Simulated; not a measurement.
## Structure search: one LaP₅ candidate

Theory: DFT PBE, scalar-relativistic, plane waves, PAW. Cutoff 420 eV, Gaussian smearing, Γ-centred meshes. Cell and atoms relax first on a coarse mesh, the cell is then made exact in the group found at 0.06 to 0.08 Å, and last on a converged mesh; the steps can't lower the symmetry of their start. No spin polarisation.

The cell of LaP₅ is invented: random cell by space group and Wyckoff sites (F-43m, No. 216). Its size is a rough estimate.

```
CELL_PARAMETERS angstrom
0.00000 5.11426 5.11426
5.11426 0.00000 5.11426
5.11426 5.11426 0.00000
ATOMIC_POSITIONS crystal
La 0.50000 0.50000 0.50000
La 0.25000 0.25000 0.25000
P 0.58995 0.91005 0.91005
P 0.91005 0.58995 0.58995
P 0.91005 0.58995 0.91005
P 0.58995 0.91005 0.58995
P 0.91005 0.91005 0.58995
P 0.58995 0.58995 0.91005
P 0.86462 0.86462 0.86462
P 0.86462 0.86462 0.40615
P 0.86462 0.40615 0.86462
P 0.40615 0.86462 0.86462
```

Energies over the elements count from the elements' standard structures at the same level, with no fitted energy shifts. The references include black phosphorus.

Task: Which structure results?

Result: The symmetry stays F-43m (No. 216). The volume per atom grows by 12.2 %, from 22.3 to 25.0 Å³. The shortest distance goes from 1.72 Å (P–P) to 2.18 Å (P–P). The end is written in a standard setting, so origin, axes and order of atoms can differ from the start's. Conventional cell: a = 10.629 Å. La on its first site has 12 P at 3.76 Å and 12 P at 4.41 Å; La on its second site has 6 P at 2.87 Å; P on a site of symmetry 2mm is surrounded by 2 P at 2.18 Å, 1 La at 2.87 Å, 4 P at 3.46 Å and 2 La at 3.76 Å; P on a site of symmetry 3m has 3 P at 2.18 Å.

Space group F-43m (No. 216). a = 10.629 Å, b = 10.629 Å, c = 10.629 Å, α = 90.00°, β = 90.00°, γ = 90.00°
```json
{"atom": "La", "site": "4b", "symmetry": "-43m", "x": "0.5000", "y": "0.0000", "z": "0.0000"}
{"atom": "La", "site": "4d", "symmetry": "-43m", "x": "0.2500", "y": "0.2500", "z": "0.7500"}
{"atom": "P", "site": "24g", "symmetry": "2.mm", "x": "0.4803", "y": "0.2500", "z": "0.2500"}
{"atom": "P", "site": "16e", "symmetry": ".3m", "x": "0.3746", "y": "0.3746", "z": "0.1254"}
```

Task: Give its energy and gap.

Result: The energy over the elements is −0.319 eV/atom and the gap on the 6×6×6 mesh of the 12-atom cell is 0.68 eV.

The last run used Gaussian smearing of 0.02 eV. Kohn–Sham gaps at this level usually fall short of measured ones. The reference form of P is held partly by dispersion forces, which this level lacks. Symmetry constrained the relaxation, so the result can be a saddle point. Another cell of the same search, in Cm, lies 16 meV/atom lower, so this cell isn't the stable form at this level. A cell as deposited in COD, relaxed alike (P2_1/m), lies 263 meV/atom below the lowest cell that the search refined.

Time and hardware: 4 of the runs behind this (PBE cell relaxation; inputs of 6 to 12 atoms) took 1.8 to 20 min of wall time each, on one thread of Intel Xeon at 2.5 GHz (Skylake/Cascade Lake). Launch command: `dft run input.yaml --threads 1 --pin off --max-ram 2560MiB --backend cpu --events-out ev --progress --plain --runs-dir out`. The hosts were shared with other jobs. The program was a development build.
